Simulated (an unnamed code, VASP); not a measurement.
# Tl: VASP beside the unnamed code

INCAR

```
SYSTEM = Tl
PREC = Accurate
ENCUT = 520
EDIFF = 1E-8
ISMEAR = -1
SIGMA = 0.05
LREAL = .FALSE.
LASPH = .TRUE.
NELM = 80
ALGO = Normal
ISIF = 2
LWAVE = .FALSE.
LCHARG = .FALSE.
GGA = PE
LEFG = .TRUE.
NBANDS = 12
```

Contents of KPOINTS:

```
Automatic mesh
0
G
  16 16 16
  0 0 0
```

File POSCAR:

```
Tl
1.0
    0.0000000000      2.1650000000      2.1650000000
    2.1650000000      0.0000000000      2.1650000000
    2.1650000000      2.1650000000      0.0000000000
Tl
1
Direct
    0.0000000000      0.0000000000      0.0000000000
```

Input for the unnamed code:

```yaml
crystal:
  lattice:
    - [0.0, 2.165, 2.165]
    - [2.165, 0.0, 2.165]
    - [2.165, 2.165, 0.0]
  atoms:
    - { symbol: Tl, position: [0.0, 0.0, 0.0] }
kpoints:
  mp_grid: { grid: [16, 16, 16] }
  band_path:
    path:
      - [0.0, 0.0, 0.0]
      - [0.5, 0.0, 0.5]
      - [0.625, 0.25, 0.625]
      - [0.375, 0.375, 0.75]
      - [0.0, 0.0, 0.0]
      - [0.5, 0.5, 0.5]
      - [0.5, 0.25, 0.75]
      - [0.5, 0.0, 0.5]
    npoints: 8
scf:
  occupations: { method: fermi_dirac, width: 0.05 }
hamiltonian:
  xc: pbe
  pseudopotentials: { kind: all_electron, datasets: crystal }
output:
  forces: true
  stress: true
  eigenvalues: true
  efg: { contact_densities: true }
```

Alike in both runs: task electric field gradients; functional PBE; k mesh 16 × 16 × 16; occupations fermi-dirac, width 0.05 eV; no spin polarisation.

```csv
,VASP,unnamed code
version,VASP 6.6.1,unnamed code
potentials or method,"VASP PAW PBE potentials, release 64 (Tl_d)","all-electron PAW with datasets made for the crystal, scalar-relativistic"
plane-wave cutoff (eV),520,see its input
```

|  | VASP | unnamed code | unnamed code less VASP |
| --- | --- | --- | --- |
| Vzz of the field gradient on the site that differs most (V/Å²) | 0.0 | 0.0 | 0.00 |

The unnamed code ran all-electron here, so the differences hold the error of VASP's frozen core and of both bases. The unnamed code warned: «gradients_without_spin_orbit».

 Spin-orbit coupling is left out, which matters for the levels of Tl.

Time and hardware:

- unnamed code: 11 s of wall time on 1 thread of an Intel Xeon Platinum 8259CL (Skylake/Cascade Lake), started by `dft run input.yaml --threads 1 --pin off --max-ram 2048MiB --backend cpu --events-out ev --progress --plain --runs-dir out`.

Each time is that of a single run on a host shared with other jobs, which can slow it. A time includes anything else that the run computed. The unnamed code was a development build.
